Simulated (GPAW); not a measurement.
Here is a GPAW 26.7.0 calculation.

The input run.py:

```python
from ase import Atoms
from ase.dft.bandgap import bandgap
from ase.io import write
from ase.units import Bohr, GPa
from gpaw import GPAW, PW
from gpaw.elf import elf_from_dft_calculation

atoms = Atoms(['Tm', 'N'],
              cell=[[0.0, 2.4045, 2.4045],
                    [2.4045, 0.0, 2.4045],
                    [2.4045, 2.4045, 0.0]],
              scaled_positions=[[0.0, 0.0, 0.0],
                                [0.5, 0.5, 0.5]],
              pbc=True)
atoms.set_initial_magnetic_moments([2.0, 0.0])

calc = GPAW(mode=PW(800),
            xc='PBE',
            kpts={'size': (10, 10, 10), 'gamma': True},
            occupations={'name': 'fermi-dirac', 'width': 0.05},
            nbands=28,
            convergence={'density': 1e-05, 'energy': 1e-05},
            maxiter=150,
            txt='gpaw.txt')
atoms.calc = calc
energy = atoms.get_potential_energy()
forces = atoms.get_forces()
stress = atoms.get_stress()
calc.write('gs.gpw')
write('result.traj', atoms)
print(f'Energy: {energy:.6f} eV')
print('Forces (eV/A):')
print(forces.round(4))
print('Stress (GPa):', (stress / GPa).round(3))
print('Moments:', calc.get_magnetic_moments().round(3))
print('Fermi level:', round(calc.get_fermi_level(), 4), 'eV')
print(f'Gap: {bandgap(calc)[0]:.4f} eV, direct: {bandgap(calc, direct=True)[0]:.4f} eV')

# fields on the real-space grid
write('density.cube', atoms, data=calc.get_pseudo_density() * Bohr**3)
write('potential.cube', atoms, data=calc.get_electrostatic_potential())
write('spin.cube', atoms, data=(calc.get_pseudo_density(spin=0) - calc.get_pseudo_density(spin=1)) * Bohr**3)
write('elf.cube', atoms, data=elf_from_dft_calculation(calc).data)
```

Potentials or basis: GPAW PAW data sets (gpaw-data 1.2.1), pw.

The run is started by

```bash
$ OMP_NUM_THREADS=1 python run.py
```

Question: Estimate the site moments.

Answer: Tm +1.66; N +0.07 μB.

Question: Predict the band gap on the k mesh.

Answer: None (metal or under the smearing width).

Question: What does it give for the net moment?

Answer: 1.87 μB per cell.

Question: Estimate the pressure.

Answer: 2.4 GPa.

Caveat: one-centre terms of the f shell are cut off; the magnetic or orbital state may not be the lowest; spin-orbit coupling is left out, which moves the levels of the heavy elements; without U or exact exchange the f levels are misplaced, which can close gaps and shift moments and volumes. The state reached can hang on the start; a lower one may exist.

The PBE single point behind this (2 atoms in its input) needed 2.6 min of wall time on one thread of Arm Neoverse V1. The host was shared with other jobs, which can slow a run.
